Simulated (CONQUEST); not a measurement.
**HfS2 under changes of volume**

One of the cells (23.157 Å³/atom); the others are scaled copies at fixed shape and fractional positions:

```xyz
6
Lattice="3.6397 0.0000 0.0000 0.0000 6.0556 0.0000 0.0000 0.0000 6.3041" Properties=species:S:1:pos:R:3 pbc="T T T"
Hf    0.0000    0.0000    0.0000
Hf    1.8198    0.0000    3.1520
S     0.0000    1.4294    4.2027
S     1.8198    1.4294    1.0507
S     0.0000    4.6262    2.1014
S     1.8198    4.6262    5.2534
```

The cell is a database's computed one.

| Quantity | Value |
| --- | --- |
| Program | CONQUEST 1.3 |
| Functional | PBEsol |
| Potentials or basis | PseudoDojo NC PBEsol, DZP, grid of 36 × 60 × 60 points |
| k mesh | 7 × 5 × 4 |
| Occupations | fermi-dirac, width 0.05 eV |
| Spin | no spin polarisation |

| volume (Å³/atom) | energy over the lowest point (meV/atom) | pressure (GPa) | gap on the mesh (eV) | largest force (eV/Å) |
| --- | --- | --- | --- | --- |
| 21.768 | 14.86 | 4.9 | 0.92 | 0.945 |
| 22.231 | 4.09 | 2.6 | 0.95 | 0.648 |
| 22.694 | 0.00 | 0.3 | 0.97 | 0.360 |
| 23.157 | ? | ? | ? | ? |
| 23.620 | 9.39 | -3.4 | 1.01 | 0.134 |
| 24.084 | 21.49 | -4.9 | 1.03 | 0.353 |
| 24.547 | 37.94 | -6.4 | 1.05 | 0.564 |

Problem. What does the run at 23.157 Å³/atom give?

Solution. Energy over the lowest point 2.01 meV/atom; pressure -1.7 GPa; gap on the mesh 0.99 eV; largest force 0.101 eV/Å.

Worked out: A Birch-Murnaghan fit of order 3 (a polynomial in V^(-2/3)) to the other rows has its minimum at 22.76 Å³/atom with B0 = V·E''(V) = 101 GPa and B' = 4.6 at fixed shape and positions, which overstates the stiffness. It gives 2.01 meV/atom at 23.157 Å³/atom, against the run's 2.01, and -dE/dV = -1.6 GPa, against -1.7. A straight line through the other rows of the gap, of slope 1.05 eV per unit of ln V, gives 0.99 eV, against the run's 0.99.

Energies are extrapolated to zero smearing.

Caveats: spin-orbit coupling is left out, which moves the levels of the heavy elements; an odd mesh through Γ misses points on the zone boundary, where band edges often lie; this functional lacks dispersion, which binds the layers, so the pressure and a relaxed spacing across them are unreliable; the basis of atomic orbitals isn't converged, which shifts pressures, moduli and gaps.

Time and hardware: 7 timed runs behind this (PBEsol equation of state) needed 2 to 2.3 min of wall time each (median 2.1 min), on one thread of AMD EPYC 7R43 (Zen 3). Launch command: `OMP_NUM_THREADS=1 Conquest`. The hosts were shared with other jobs.
